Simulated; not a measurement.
## Nb: the effect of functional

The system is Nb.

```xyz
1
Lattice="-1.6640 1.6640 1.6640 1.6640 -1.6640 1.6640 1.6640 1.6640 -1.6640" Properties=species:S:1:pos:R:3 pbc="T T T"
Nb    0.0000    0.0000    0.0000
```

Alike in all runs:

| Item | Value |
| --- | --- |
| Program | unnamed code |
| Task | band structure |
| Potentials or basis | all-electron LAPW, scalar-relativistic |
| Basis error allowed | 0.001 eV/atom |
| k mesh | 11 × 11 × 11 |
| Occupations | fermi-dirac, width 0.05 eV |
| Spin | no spin polarisation |

| functional | cutoff | pressure (GPa) |
| --- | --- | --- |
| PBEsol | 217 eV (chosen from the basis error) | -7.8 |
| LDA | 216 eV (chosen from the basis error) | -11.6 |
| r2SCAN | 217 eV (chosen from the basis error) | -3.2 |
| PBE | 217 eV (chosen from the basis error) | ? |

**Question.** What does the run with functional PBE give?

**Answer.** Pressure -2.0 GPa.

Timing: 4 timed runs behind this needed 15 to 18 s of wall time each, on one thread of Intel Xeon at 2.5 GHz (Skylake/Cascade Lake). The hosts were shared, and the program was a development build.
